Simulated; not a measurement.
LuH2 in the fluorite structure

**What was measured.** A cell as deposited of cubic LuH2 (space group Fm-3m), temperature not stated, from the Crystallography Open Database (1963), has a = 5.033 Å and 10.62 Å³/atom.

Level of theory: DFT, PBE, scalar-relativistic, no spin polarisation; plane waves to 420 eV with PAW datasets, 12×12×12 k-mesh, Gaussian smearing of 0.05 eV; PAW files: the program's generated set soft_2.

```
Lu H
1.0
     0.00000    2.50975    2.50975
     2.50975    0.00000    2.50975
     2.50975    2.50975    0.00000
Lu H
1 2
Direct
  0.00000 0.00000 0.00000
  0.25000 0.25000 0.25000
  0.75000 0.75000 0.75000
```

The start was a prototype's sites filled with these elements; the Crystallography Open Database holds the compound in this structure.

The cell above was scaled in volume, its shape and atoms being fixed by the lattice's symmetry. Energies are counted from the cell above.

```tsv
V (Å³/atom)	ΔE (meV/atom)	P from the stress (GPa)
9.959	9.94	5.76
10.117	5.13	4.03
10.328	1.23	1.92
10.539	0.00	0.00
10.750	1.16	-1.75
10.961	4.53	-3.33
11.277	13.22	-5.44
11.593	25.79	-7.26
```

Task: Do the energies and the pressures agree? Compare −ΔE/ΔV between neighbouring points (1 meV/Å³ = 0.1602 GPa) with the mean of their pressures.

Result: 
| interval (Å³/atom) | −ΔE/ΔV (GPa) | mean P (GPa) |
| --- | --- | --- |
| 9.96 to 10.12 | 4.9 | 4.9 |
| 10.12 to 10.33 | 3.0 | 3.0 |
| 10.33 to 10.54 | 0.9 | 1.0 |
| 10.54 to 10.75 | -0.9 | -0.9 |
| 10.75 to 10.96 | -2.6 | -2.5 |
| 10.96 to 11.28 | -4.4 | -4.4 |
| 11.28 to 11.59 | -6.4 | -6.3 |
They differ by 0.02 GPa at most.

Task: What do the two routes give for V0, B0 and B0′?

Result: A third-order Birch–Murnaghan fit of the energies: V0 = 10.54 Å³/atom, B0 = 91 GPa, B0′ = 3.8. A polynomial of P in ln V, with B = −dP/d ln V at P = 0: V0 = 10.54 Å³/atom, B0 = 91 GPa, B0′ = 3.8.

B0·V0 = 91.4 GPa × 10.54 Å³ = 6.01 eV/atom sets the scale: near the minimum ΔE ≈ ½ B0 V0 x², with x = V/V0 − 1, and a pressure of 0.9 GPa squeezes the volume by about 1 %. At the ends of the curve: x = −5.5 % predicts 9.1 meV/atom and the run gives 9.9; x = +10.0 % predicts 30.1 meV/atom and the run gives 25.8. Compression costs more and expansion less than the parabola says, since the crystal stiffens as it shrinks; B0′ measures that.

**Against experiment.** PBE gives 5.019 Å and 10.54 Å³/atom, −0.8 % in volume (−0.3 % in length) from the database's cell. PBE more often overestimates volumes; a smaller cell is partly the thermal expansion and zero-point motion that the static lattice lacks, roughly 1.3 to 3.2 % in volume at 300 K (room temperature assumed) by Grüneisen's rule, γ·3k_BT/(B0·V0) with γ of 1 to 2.5.

No spin–orbit coupling, a notable omission for heavy elements. The cell is a metal with an odd number of electrons, and spin polarisation wasn't tried.

The energies and stresses describe the same equation of state, with a minimum at 10.54 Å³/atom and a bulk modulus of 91 GPa. This agreement supports the numerical consistency of the curve, but doesn't independently test the functional or the PAW datasets. The small volume deficit against the measured cell doesn't by itself indicate overbinding: adding the estimated thermal and zero-point expansion would probably bring the volume slightly above experiment, the usual direction for PBE.

In the usual picture of a rare-earth dihydride, hydrogen 1s states mix with lutetium 5d and 6s states to form filled, largely hydridic bonding bands, while the remaining valence electron occupies a metallic, mainly 5d band. The resistance to compression therefore probably comes from the polar Lu–H framework and short-range repulsion between the ions. That repulsion rises steeply as the ions approach, which explains the asymmetry of the energy curve. Uniform scaling tests only the volume response, so it doesn't establish stability against shear or phonon distortions.

Cost: 8 of the runs behind this (PBE single point; inputs of 3 atoms) took 1.2 to 11 s of wall time each (median 1.4 s), on 2 threads of Arm Neoverse V2. Launch command: `dft run input.yaml --threads 2 --pin off --max-ram 2662MiB --backend cpu --events-out ev --progress --plain --runs-dir out`. The hosts were shared with other jobs. The program was a development build.
